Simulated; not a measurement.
# HfS2 under changes of volume

One of the cells (23.157 Å³/atom); the others are scaled copies at fixed shape and fractional positions:

```xyz
3
Lattice="3.6397 0.0000 0.0000 -1.8198 3.1520 0.0000 0.0000 0.0000 6.0556" Properties=species:S:1:pos:R:3 pbc="T T T"
Hf    0.0000    0.0000    0.0000
S     0.0000    2.1014    1.4294
S     1.8198    1.0507    4.6262
```

The cell is a database's computed one.

| Quantity | Value |
| --- | --- |
| Program | unnamed code |
| Functional | PBEsol |
| Potentials or basis | all-electron LAPW, scalar-relativistic |
| Cutoff | 255 eV (chosen from the basis error) |
| Basis error allowed | 0.001 eV/atom |
| k mesh | 8 × 8 × 5 |
| Occupations | fermi-dirac, width 0.05 eV |
| Spin | no spin polarisation |

```tsv
volume (Å³/atom)	energy over the lowest point (meV/atom)	pressure (GPa)	gap on the mesh (eV)	largest force (eV/Å)
21.768	?	?	?	?
22.231	4.38	2.6	1.06	0.510
22.694	0.00	0.5	1.09	0.241
23.157	1.44	-1.4	1.11	0.010
23.620	8.15	-3.2	1.14	0.244
24.084	19.62	-4.7	1.15	0.461
24.547	35.37	-6.1	1.17	0.663
```

Question: What does the run at 21.768 Å³/atom give?

Answer: Energy over the lowest point 15.22 meV/atom; pressure 4.9 GPa; gap on the mesh 1.03 eV; largest force 0.801 eV/Å.

Worked out: A Birch-Murnaghan fit of order 3 (a polynomial in V^(-2/3)) to the other rows has its minimum at 22.80 Å³/atom with B0 = V·E''(V) = 97 GPa and B' = 4.1 at fixed shape and positions, which overstates the stiffness. It gives 15.22 meV/atom at 21.768 Å³/atom, against the run's 15.22, and -dE/dV = 4.9 GPa, against 4.9. A parabola through the other rows of the gap, of slope 1.6 eV per unit of ln V there, extrapolates to 1.03 eV, against the run's 1.03.

Energies are extrapolated to zero smearing.

Caveats: spin-orbit coupling is left out, which moves the levels of the heavy elements; an odd mesh through Γ misses points on the zone boundary, where band edges often lie; this functional lacks dispersion, which binds the layers, so the pressure and a relaxed spacing across them are unreliable.

The runs don't all hold the same shells in valence.

Time and hardware: 7 timed runs behind this (PBEsol single point; inputs of 3 atoms) took 19 to 23 s of wall time each (median 20 s), on 2 threads of Intel Xeon at 2.5 GHz (Skylake/Cascade Lake). Launch command: `dft run input.yaml --threads 2 --pin off --max-ram 8192MiB --backend cpu --events-out ev --progress --plain --runs-dir out`. The hosts were shared, so the times are rough. The program was a development build.
